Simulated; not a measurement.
## LiCoO$_{2}$: do energies and stresses tell the same story?

Method: DFT PBE+U, scalar-relativistic, plane waves, PAW.

Plane waves to 420 eV, a k mesh through Γ of 12×12×12 on the computed 4-atom cell and Gaussian smearing (0.02 eV); U_eff Co 3.32 eV on the d shells (Löwdin-orthogonalised atomic orbitals); no spin polarisation.

Relaxed cell: R-3m, a = 2.841 Å, b = 2.841 Å, c = 14.136 Å, α = 90.00°, β = 90.00°, γ = 120.00°, 4 atoms in the primitive cell.

Energies at zero smearing and pressures from the stress tensor, at volumes with shape and atoms relaxed:
```json
{"V (Å³/atom)": "7.245", "E − E(first) (meV/atom)": "0.00", "P (GPa)": "24.09"}
{"V (Å³/atom)": "7.492", "E − E(first) (meV/atom)": "-31.14", "P (GPa)": "16.52"}
{"V (Å³/atom)": "7.739", "E − E(first) (meV/atom)": "-51.50", "P (GPa)": "10.10"}
{"V (Å³/atom)": "7.986", "E − E(first) (meV/atom)": "-62.75", "P (GPa)": "4.69"}
{"V (Å³/atom)": "8.233", "E − E(first) (meV/atom)": "-66.25", "P (GPa)": "0.02"}
{"V (Å³/atom)": "8.480", "E − E(first) (meV/atom)": "-63.18", "P (GPa)": "-3.93"}
{"V (Å³/atom)": "8.727", "E − E(first) (meV/atom)": "-54.46", "P (GPa)": "-7.30"}
{"V (Å³/atom)": "9.057", "E − E(first) (meV/atom)": "-35.49", "P (GPa)": "-11.04"}
```

**Question.** Check P = −dE/dV between neighbouring volumes, and get the bulk modulus from the pressures alone.

**Answer.** With 1 eV/Å³ = 160.2 GPa:
```json
{"middle V (Å³/atom)": "7.369", "−ΔE/ΔV (GPa)": "20.196", "mean P (GPa)": "20.306"}
{"middle V (Å³/atom)": "7.616", "−ΔE/ΔV (GPa)": "13.208", "mean P (GPa)": "13.311"}
{"middle V (Å³/atom)": "7.863", "−ΔE/ΔV (GPa)": "7.297", "mean P (GPa)": "7.397"}
{"middle V (Å³/atom)": "8.110", "−ΔE/ΔV (GPa)": "2.272", "mean P (GPa)": "2.356"}
{"middle V (Å³/atom)": "8.357", "−ΔE/ΔV (GPa)": "-1.993", "mean P (GPa)": "-1.954"}
{"middle V (Å³/atom)": "8.604", "−ΔE/ΔV (GPa)": "-5.655", "mean P (GPa)": "-5.614"}
{"middle V (Å³/atom)": "8.892", "−ΔE/ΔV (GPa)": "-9.226", "mean P (GPa)": "-9.167"}
```

The two differ by 0.11 GPa at most. The mean of two end pressures misses the average over a step by about ΔV² P″/12, up to 0.10 GPa here; with that taken off 0.02 GPa remains. Around V = 8.233 Å³/atom, the two neighbours give B = −V ΔP/ΔV = 8.233 × 8.62 / 0.494 = 143.7 GPa, against B0 = 142.3 GPa from the Birch–Murnaghan fit of the energies.

A ferromagnetic start lost its moments in a first run, so spin was left out; other magnetic orders weren't tried.

Cost: 9 runs of about 6.8 core-minutes in all, on Intel Xeon Platinum 8375C (Ice Lake) (shared hosts).